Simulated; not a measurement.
A plane-wave DFT run (scalar-relativistic PAW potentials unless the input names others): input and command.

```yaml
crystal:
  lattice:
    - [0.0, 4.6000578039, 4.6000578039]
    - [4.6000578039, 0.0, 4.6000578039]
    - [4.6000578039, 4.6000578039, 0.0]
  atoms:
    - { symbol: Cs, position: [0.25, 0.25, 0.25] }
    - { symbol: Cs, position: [0.75, 0.75, 0.75] }
    - { symbol: Na, position: [0.5, 0.5, 0.5] }
    - { symbol: "Y", position: [0.0, 0.0, 0.0] }
    - { symbol: F, position: [0.7617742108, 0.2382257892, 0.2382257892] }
    - { symbol: F, position: [0.2382257892, 0.7617742108, 0.2382257892] }
    - { symbol: F, position: [0.2382257892, 0.7617742108, 0.7617742108] }
    - { symbol: F, position: [0.7617742108, 0.2382257892, 0.7617742108] }
    - { symbol: F, position: [0.2382257892, 0.2382257892, 0.7617742108] }
    - { symbol: F, position: [0.7617742108, 0.7617742108, 0.2382257892] }
basis:
  ecutwfc: "30 meV"
kpoints:
  mp_grid: { grid: [4, 4, 4] }
hamiltonian:
  xc: pbe
scf:
  occupations: { method: gaussian, width: 0.02 }
  max_iter: 50
output:
  forces: true
  eigenvalues: true
  stress: true
```

```bash
dft run input.yaml --threads 2 --pin off --max-ram 5120MiB --backend cpu --events-out ev --progress --plain --runs-dir out
```

Problem. Will this input run?

Solution. The program refuses it, because of a cutoff in the wrong unit (basis.ecutwfc: 420 → "30 meV"). With the sound run's settings it is accepted.

Abridged log:
```
Error: inconsistent input (basis.ecutwfc, kpoints): the smallest per-k basis holds n_pw = 0 plane waves (k-point 1, counted from 0 among those solved) but the deck needs at least 41 band(s) per channel, and no run solves more bands than the smallest per-k basis has plane waves; raise basis.ecutwfc until the smallest per-k basis, which caps the automatic band count, holds at least 41 plane waves
```

Cost: 1 run of about 0.0052 core-minutes, on AMD EPYC (Zen 3) (shared hosts).